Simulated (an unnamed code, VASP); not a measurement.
One calculation of FeNi, two programs

```xyz
2
Lattice="2.5330 0.0000 0.0000 0.0000 2.5330 0.0000 0.0000 0.0000 3.5820" Properties=species:S:1:pos:R:3 pbc="T T T"
Fe    0.0000    0.0000    0.0000
Ni    1.2665    1.2665    1.7910
```

Alike in both runs: task single point; functional PBE; k mesh 14 × 14 × 10; occupations gaussian, width 0.05 eV; collinear spin.

|  | VASP | unnamed code |
| --- | --- | --- |
| version | VASP 6.6.1 | unnamed code |
| potentials or method | VASP PAW PBE potentials, release 64 (Fe, Ni) | scalar-relativistic, plane waves, PAW |
| plane-wave cutoff (eV) | 520 | 420 |
| valence electrons in the cell | 18 | 34 |

```tsv
	VASP	unnamed code	unnamed code less VASP
gap on the k mesh at the Fermi level (eV)	none	none	-
pressure (GPa)	-3.0	-3.0	0.00
largest component of the traceless stress (GPa)	0.63	0.53	-0.099
net moment per atom (μB)	1.63	1.63	+0.002
size of the moment on the site where the two differ most (μB)	0.62	0.68	+0.061
```

Site moments also hang on the region over which each program counts them. A gap of «none» marks a metal or a gap that the smearing closes. The two sets of potentials don't hold the same shells in valence.

Run times:

- unnamed code: 3.6 s of wall time on 4 threads of an Intel Xeon 6975P-C (Granite Rapids), started by `dft run input.yaml --threads 4 --pin off --max-ram 9216MiB --backend cpu --events-out ev --progress --plain --runs-dir out`.

Each run was timed once on a host shared with other jobs, which can slow it. A run may also have computed things that aren't shown. The unnamed code was a development build.
